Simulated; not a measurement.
## Structure search for Nb2AlC

These are results of an electronic-structure code, DFT PBE, scalar-relativistic, plane waves, PAW, not measurements. Settings: cutoff 420 eV, Γ-centred meshes spaced at most about 0.3 Å⁻¹, and about 0.25 Å⁻¹ or finer for metals (2π included), Gaussian smearing. No spin polarisation.

Energies over the elements count from the elements' standard structures at the same level, with no fitted energy shifts.

These are static total energies at zero pressure. Only the structures computed here compete, so a lower one can exist. The reference form of C is held partly by dispersion forces, which this level lacks.

Invented guesses and database cells were relaxed alike, and ends that match in structure were merged. ΔE counts from the first row. Coordination counts Al or Nb atoms around C (for each partner element, those within 1.25 times its shortest distance or 1.15 times the sum of covalent radii, where it is the nearest in units of that sum or under 1.3; a plus sign parts groups by distance over the sum of covalent radii). The ends were matched against large subsets of the Crystallography Open Database and the Materials Project, so a missing match doesn't prove that a structure is unreported.

```csv
#,reached from,type and space group,atoms,Å³/atom,coordination,ΔE (meV/atom),gap on mesh (eV),in databases,checks
1,a Materials Project cell,"MAX phase (211), P6_3/mmc (No. 194)",8,14.7,C 6,0,0.00,Materials Project,no imaginary mode at Γ (other wave vectors untested)
2,LiVS2 type (P-3m1),P-3m1 (No. 164),4,14.9,C 6,133,0.00,no match,-
3,random cell,I4/mmm (No. 139),4,14.4,C 2+4,567,0.00,no match,-
4,random cell,Immm (No. 71),4,16.5,C 2+2,1198,0.00,no match,-
5,random cell,P6/mmm (No. 191),4,18.0,C 2,2177,0.00,no match,-
```

The lowest: Space group P6_3/mmc (No. 194), hexagonal, a = 3.117 Å, c = 13.944 Å. Al has 6 Nb at 2.88 Å and 6 Al at 3.12 Å; Nb has 3 C at 2.19 Å, 3 Al at 2.88 Å and 9 Nb at 3.07–3.12 Å; C is surrounded by 6 Nb at 2.19 Å. Its energy over the elements is −0.54 eV/atom. It lies below the elements, which doesn't yet make it stable against other compounds or structures. Materials Project cells can be hypothetical, and an observed structure of this formula, if there is one, may be missing.

```
CELL_PARAMETERS angstrom
3.11731 0.00000 0.00000
-1.55865 2.69967 0.00000
0.00000 0.00000 13.94400
ATOMIC_POSITIONS crystal
Al 0.33333 0.66667 0.75000
Al 0.66667 0.33333 0.25000
Nb 0.33333 0.66667 0.08899
Nb 0.66667 0.33333 0.58899
Nb 0.66667 0.33333 0.91101
Nb 0.33333 0.66667 0.41101
C 0.00000 0.00000 0.00000
C 0.00000 0.00000 0.50000
```

The second: Space group P-3m1 (No. 164), trigonal, a = 3.087 Å, c = 7.197 Å. Al is surrounded by 6 Nb at 2.95 Å, 6 Al at 3.09 Å and 2 C at 3.60 Å; Nb has 3 C at 2.18 Å, 3 Al at 2.95 Å and 9 Nb at 3.07–3.09 Å; around C lie 6 Nb at 2.18 Å, 6 C at 3.09 Å and 2 Al at 3.60 Å. Counting Al or Nb atoms around C, the first and the second both have C 6. Shaken at random and relaxed again, row 1 came back. Cells without such a test can be saddle points. Some candidate types were left out of the draw beforehand, so a known form may be missing.
